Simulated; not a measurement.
Runs of the program on TaCuN2. It takes space group R-3m (No. 166, trigonal). Conventional cell: a = 3.136 Å, b = 3.136 Å, c = 17.438 Å, α = 90.00°, β = 90.00°, γ = 120.00°. Ta (site symmetry -3m) is surrounded by 6 N at 1.99 Å. Cu (site symmetry -3m) is surrounded by 2 N at 2.08 Å. N (site symmetry 3m) has 3 Ta at 1.99 Å and 1 Cu at 2.08 Å as nearest neighbours.

| task | level | U | k mesh | cutoff (eV) | smearing | points for each segment of the path | hubbard projectors | double counting | level | run kind | gap on the mesh (eV) | pressure (GPa) | largest force (eV/Å) |
| --- | --- | --- | --- | --- | --- | --- | --- | --- | --- | --- | --- | --- | --- |
| band structure | PBE0 | - | 8 × 8 × 8 | 420 | fermi-dirac 0.05 eV | 4 | - | - | - | - | 2.74 | - | 6.61 |
| band structure | PBEsol+U | Cu d U = 2 eV, Ta d U = 2 eV | 10 × 10 × 10 | 420 | fermi-dirac 0.05 eV | 14 | ortho-atomic (the default) | fll (the default) | - | - | 1.08 | 19.4 | 6.33 |
| band structure | HSE06 | - | 6 × 6 × 6 | 420 | fixed | - | - | - | hse06 | scf | 2.06 | - | 6.57 |
| band structure | PBEsol+U | Cu d U = 4 eV, Ta d U = 4 eV | 10 × 10 × 10 | 420 | fermi-dirac 0.05 eV | 14 | ortho-atomic (the default) | fll (the default) | - | - | 1.21 | 21.5 | 6.24 |
| band structure | PBEsol+U | Cu d U = 5 eV, Ta d U = 5 eV | 10 × 10 × 10 | 420 | fermi-dirac 0.05 eV | 14 | ortho-atomic (the default) | fll (the default) | - | - | (b) | 22.6 | 6.21 |
| band structure | PBE0 | - | 6 × 6 × 6 | 420 | fixed | - | - | - | pbe0 | scf | 2.74 | - | 6.62 |
| band structure | PBEsol+U | Cu d U = 3 eV, Ta d U = 3 eV | 10 × 10 × 10 | 420 | fermi-dirac 0.05 eV | 14 | ortho-atomic (the default) | fll (the default) | - | - | 1.15 | (a) | 6.29 |
| band structure | LDA | - | 10 × 10 × 10 | 420 | fixed | - | - | - | lda | scf | 0.92 | 12.5 | 6.31 |
| band structure | r2SCAN | - | 10 × 10 × 10 | 500 | fixed | - | - | - | r2scan | scf | 1.33 | (c) | 6.71 |
| band structure | PBEsol+U | Cu d U = 6 eV, Ta d U = 6 eV | 10 × 10 × 10 | 420 | fermi-dirac 0.05 eV | 14 | ortho-atomic (the default) | fll (the default) | - | - | 1.32 | 23.8 | 6.17 |
| band structure | PBEsol+U | Cu d U = 1 eV, Ta d U = 1 eV | 10 × 10 × 10 | 420 | fermi-dirac 0.05 eV | 14 | ortho-atomic (the default) | fll (the default) | - | - | 1.02 | 18.5 | 6.37 |

Alike in all rows: potentials or basis built-in PAW; no spin polarisation; cell as given.

Q: Fill in the values left out.

A: (a) 20.4; (b) 1.26; (c) 20.9.

Caveats: spin-orbit coupling is left out, which moves the levels of the heavy elements; the PAW data sets come from PBE, with cores solved anew for the run's functional, which leaves a small shift of forces and pressure; forces of over 1 eV/Å show positions far from the minimum, so gaps and moduli don't describe the material at rest; the k mesh misses the band edges, so the gap on the mesh is wider than the one along the path (some runs); so large a pressure means that the cell lies far from this level's equilibrium, or that cutoff or potentials fall short (some runs).

A k mesh can miss the band edges, and the runs leave out spin-orbit coupling on Ta.

Not every run made on this cell is shown here.

Wall times with 4 atoms in the input: LDA band structure, 3.5 s on 2 threads; r2SCAN band structure, 7.8 s on 2 threads; PBEsol+U band structure (6 runs), 11 to 13 s each on 2 threads; HSE06 band structure, 64 s on one NVIDIA H100 GPU, with 2 threads; PBE0 band structure (2 runs), 53 s to 3.7 min each on one NVIDIA H100 GPU, with 2 threads. They ran on 2 threads of AMD EPYC 7R13 (Zen 3) or Arm Neoverse V1, plus one NVIDIA H100 GPU for 3 of the runs. The times give a sense of scale, and aren't a controlled comparison. The hosts were shared, and the program was a development build.
